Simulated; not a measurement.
# Ge2Mo: the effect of functional

Crystal: Ge2Mo.

```
CELL_PARAMETERS angstrom
-1.64895 1.64895 4.06572
1.64895 -1.64895 4.06572
1.64895 1.64895 -4.06572
ATOMIC_POSITIONS crystal
Mo 0.00000 0.00000 0.00000
Ge 0.33833 0.33833 0.00000
Ge 0.66167 0.66167 0.00000
```

The cell comes from a database or a generator and needn't be the stable form of this composition.

The cell isn't the ideal one: volume scaled by 0.98.

Alike in all runs:

| Property | Result |
| --- | --- |
| Program | unnamed code |
| Task | single point |
| Potentials or basis | built-in PAW |
| k mesh | 11 × 11 × 11 |
| Occupations | fermi-dirac, width 0.05 eV |
| Spin | no spin polarisation |

| functional | cutoff | pressure (GPa) | largest force (eV/Å) |
| --- | --- | --- | --- |
| LDA | 420 eV (not typed: the program's choice for these potentials) | ? | ? |
| PBEsol | 420 eV (not typed: the program's choice for these potentials) | 1.3 | 0.12 |
| r2SCAN | 500 eV (not typed: the program's choice for these potentials) | 3.8 | 0.06 |

What does the run with functional LDA give?

Pressure -2.4 GPa; largest force 0.05 eV/Å.

Caveats: the PAW data sets come from PBE, with cores solved anew for the run's functional, which leaves a small shift of forces and pressure.

Wall-clock times with 3 atoms in the input: PBEsol single point, 6.2 s; LDA single point, 6.3 s; r2SCAN single point, 12 s. They ran on one thread of Intel Xeon at 2.3 GHz. Each time covers all that its run computed. The hosts were shared with other jobs. The program was a development build.
